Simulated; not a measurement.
# How far is PAW off for ZrCl?

```
CELL_PARAMETERS angstrom
1.72248 0.99447 9.05747
-1.72248 0.99447 9.05747
0.00000 -1.98895 9.05747
ATOMIC_POSITIONS crystal
Zr 0.12303 0.12303 0.12303
Zr 0.87697 0.87697 0.87697
Cl 0.39249 0.39249 0.39249
Cl 0.60751 0.60751 0.60751
```

Atoms are numbered in the order listed.

Conventional cell: a = 3.445 Å, b = 3.445 Å, c = 27.172 Å, α = 90.00°, β = 90.00°, γ = 120.00°. Zr (atom 1) is surrounded by 3 Cl at 2.64 Å. Around Cl (atom 3) lie 3 Zr at 2.64 Å.

The cell is the one relaxed in the Materials Project (mp-27440), not relaxed further here; entries there can be hypothetical.

Levels of theory: DFT, r2SCAN, PAW with the program's default frozen-core files, scalar-relativistic; DFT, r2SCAN, all-electron PAW with datasets made for the crystal, scalar-relativistic; DFT, r2SCAN, all-electron LAPW, scalar-relativistic.

For PAW: a Γ-centred 14×14×14 k mesh, Fermi–Dirac smearing of 0.08 eV, cutoff 500 eV, no spin polarisation; the PAW files were made with PBE, and the program remakes their frozen cores for this functional. The crystal-made all-electron datasets (AE datasets) take a cutoff of 240 eV at this cell. LAPW targets a basis error of 0.5 meV/atom. The runs share mesh, smearing and spin set-up. Plane-wave (PAW) pressures include the program's estimate of the Pulay term.

Stress and pressure are positive in compression.

Spin–orbit coupling is left out, which moves gradients at and beside heavy atoms by some per cent and at worst by a factor of two.

In a metal, gradients converge slowly with the k mesh: the values move by tens of per cent from one mesh to another, at times in sign, so only the comparison on one mesh counts.

Levels count from the Fermi level.

```json
{"quantity": "pressure (GPa)", "PAW": "-0.06", "AE datasets": "-0.06", "LAPW": "-0.06"}
{"quantity": "stress xx (GPa)", "PAW": "-0.12", "AE datasets": "-0.12", "LAPW": "-0.12"}
{"quantity": "stress zz (GPa)", "PAW": "0.06", "AE datasets": "0.06", "LAPW": "0.06"}
{"quantity": "force on Zr1, z (eV/Å)", "PAW": "-0.022", "AE datasets": "-0.019", "LAPW": "-0.020"}
{"quantity": "force on Cl3, z (eV/Å)", "PAW": "0.038", "AE datasets": "0.036", "LAPW": "0.037"}
{"quantity": "highest filled level at L (eV)", "PAW": "-1.315", "AE datasets": "-1.315", "LAPW": "-1.315"}
{"quantity": "lowest empty level at L (eV)", "PAW": "0.031", "AE datasets": "0.031", "LAPW": "0.031"}
{"quantity": "highest filled level at S0 (eV)", "PAW": "-1.339", "AE datasets": "-1.339", "LAPW": "-1.339"}
{"quantity": "lowest empty level at S0 (eV)", "PAW": "1.300", "AE datasets": "1.300", "LAPW": "1.300"}
{"quantity": "highest filled level at H2 (eV)", "PAW": "-1.335", "AE datasets": "-1.336", "LAPW": "-1.335"}
{"quantity": "lowest empty level at H2 (eV)", "PAW": "1.277", "AE datasets": "1.276", "LAPW": "1.276"}
{"quantity": "field gradient Vzz at Zr1 (10²¹ V/m²)", "PAW": "-0.98", "AE datasets": "-0.93", "LAPW": "–"}
{"quantity": "field gradient Vzz at Cl3 (10²¹ V/m²)", "PAW": "0.68", "AE datasets": "0.68", "LAPW": "–"}
```

PAW's pressure differs from the LAPW value by about 0.01 GPa or less.

Cost: 3 timed runs behind this (inputs of 4 atoms) took 2.9 to 6.8 min of wall time each, on one thread of Arm Neoverse V1. Launch command: `dft run input.yaml --threads 1 --pin off --max-ram 4096MiB --backend cpu --events-out ev --progress --plain --runs-dir out`. The hosts were shared, and the program was a development build.
